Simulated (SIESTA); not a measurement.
Crystal: CuO (Tenorite).

```
Cu O
1.0
     2.34185   -1.71130    0.00000
     2.34185    1.71130    0.00000
    -0.85003    0.00000    5.05787
Cu O
2 2
Cartesian
  0.7459 -0.8557 2.5289
  1.1709 0.8557 0.0000
  1.7043 0.2793 3.7934
  2.1293 -0.2793 1.2645
```

Base run:

| Property | Result |
| --- | --- |
| Program | SIESTA 5.4.2 |
| Functional | BLYP |
| Potentials or basis | PseudoDojo 0.4 standard (PBE files) |
| Basis | DZP (energy shift 0.003 Ry; two zetas on semicore shells) |
| Grid cutoff | 800 Ry |
| Energy shift | 0.003 Ry |
| k mesh | 10 × 10 × 5 |
| Occupations | fermi-dirac, width 0.05 eV |
| Spin | no spin polarisation |

Its results: band gap on the k mesh none (metal or under the smearing width); pressure 13.6 GPa; largest force 0.076 eV/Å.

Problem. After a change of settings the same cell gave: band gap on the k mesh none (metal or under the smearing width); pressure 0.9 GPa; largest force 0.138 eV/Å. Which change was it?
A. functional from BLYP to PBEsol; potentials or basis from PseudoDojo 0.4 standard (PBE files) to PseudoDojo 0.4 standard (PBEsol files)
B. functional from BLYP to AM05; potentials or basis from PseudoDojo 0.4 standard (PBE files) to PseudoDojo 0.4 standard (PBEsol files)
C. functional from BLYP to LDA; potentials or basis from PseudoDojo 0.4 standard (PBE files) to PseudoDojo 0.4 standard (LDA files)
D. functional from BLYP to vdW-DF-cx

Solution. D.

Caveats: short orbitals over semicore shells can move pressures by several GPa; the potentials were made for another functional, which shifts forces and pressure; the basis of atomic orbitals isn't converged, which shifts pressures, moduli and gaps; the run has no spin polarisation; semilocal functionals often make such compounds metallic where correlation or magnetic order opens a gap, which also shifts bond lengths.

Not every run made on this cell is shown here.

Wall-clock times with 4 atoms in the input: LDA band structure, 51 s; PBEsol single point, 57 s; AM05 band structure, 2.2 min; BLYP band structure, 2.5 min; vdW-DF-cx band structure, 3.5 min. They ran on one thread of Intel Xeon Platinum 8488C (Sapphire Rapids) or Intel Xeon at 2.5 GHz (Skylake/Cascade Lake). Launch command of the longest: `siesta < CuO.fdf > CuO.out 2>&1`. This isn't a like-for-like benchmark. The hosts were shared, so the times are rough.
